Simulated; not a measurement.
**YbSn, one cell by several methods**

```
Yb Sn
1.0
     3.53048    0.00000    0.00000
     0.00000    3.53048    0.00000
     0.00000    0.00000    4.42914
Yb Sn
1 1
Direct
  0.50000 0.50000 0.50000
  0.00000 0.00000 0.00000
```

Atom numbers follow the list: Yb1, Sn2.

The conventional cell has a = 3.530 Å, b = 3.530 Å, c = 4.429 Å, α = 90.00°, β = 90.00°, γ = 90.00°. Yb (atom 1) is surrounded by 8 Sn at 3.34 Å and 4 Yb at 3.53 Å. Around Sn (atom 2) lie 8 Yb at 3.34 Å and 4 Sn at 3.53 Å.

The cell is COD entry 1541076, as deposited and not checked against the literature; nothing was relaxed. The listed cell was then made from it by scaling, straining or moving an atom.

Semilocal functionals without a Hubbard term describe localised f shells poorly; where the shell is localised, the real material differs.

No spin–orbit coupling, which matters for the heavy atoms here.

Levels of theory: DFT, PBE, PAW with the program's default frozen-core files, scalar-relativistic; DFT, PBE, all-electron LAPW, scalar-relativistic.

For PAW: a Γ-centred 12×12×9 k mesh, Fermi–Dirac smearing of 0.08 eV, cutoff 420 eV, no spin polarisation. LAPW targets a basis error of 1 meV/atom. The runs share mesh, smearing and spin set-up. Plane-wave (PAW) pressures include the program's estimate of the Pulay term.

Stress and pressure are positive in compression.

The change that made this cell: volume scaled by 1.02.

PAW results:

```tsv
quantity	PAW
pressure (GPa)	-0.74
stress xx (GPa)	-0.97
stress zz (GPa)	-0.26
```

What does all-electron LAPW give for the same quantities?


| quantity | LAPW |
| --- | --- |
| pressure (GPa) | -0.73 |
| stress xx (GPa) | -0.97 |
| stress zz (GPa) | -0.26 |

Of two timed runs behind this (inputs of 2 atoms), the shorter took 4.1 s of wall time and the longer 24 s, on one thread (processor not recorded). The program was a development build.
